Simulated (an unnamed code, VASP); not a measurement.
## CsBr: VASP beside the unnamed code

```
Cs Br
1.0
     4.28600    0.00000    0.00000
     0.00000    4.28600    0.00000
     0.00000    0.00000    4.28600
Cs Br
1 1
Direct
  0.97667 0.00000 0.00000
  0.50000 0.50000 0.50000
```

Change from the starting cell: all Cs atoms moved -0.100 Å, as atom 1 along Cartesian [1 0 0].

Alike in both runs: task single point; functional PBE; k mesh 6 × 6 × 6; occupations gaussian, width 0.05 eV; no spin polarisation.

|  | VASP | unnamed code |
| --- | --- | --- |
| version | VASP 6.6.1 | unnamed code |
| potentials or method | VASP PAW PBE potentials, release 64 (Cs_sv, Br) | scalar-relativistic, plane waves, PAW |
| plane-wave cutoff (eV) | 520 | 420 |
| valence electrons in the cell | 16 | 16 |

VASP gave:

| Item | Value |
| --- | --- |
| gap on the k mesh at the Fermi level (eV) | 4.52 |
| least direct gap on the mesh (eV) | 4.52 |
| pressure (GPa) | 1.2 |
| rms of the force components (eV/Å) | 0.052 |

**Question.** Estimate the unnamed code's values.

**Answer.** gap on the k mesh at the Fermi level (eV): 4.53; least direct gap on the mesh (eV): 4.53; pressure (GPa): 1.1; rms of the force components (eV/Å): 0.051.

Atom by atom the forces differ by 0.001 eV/Å (rms over components).

Caveats: spin-orbit coupling is left out, which moves the levels of the heavy elements.

Run times:

- unnamed code: 4.8 s of wall time on 1 thread (processor not recorded), started by `dft run input.yaml --threads 1 --pin off --max-ram 1228MiB --backend cpu --events-out ev --progress --plain --runs-dir out`.

Each time is that of a single run on a host shared with other jobs, which can slow it. A time includes anything else that the run computed. The unnamed code was a development build.
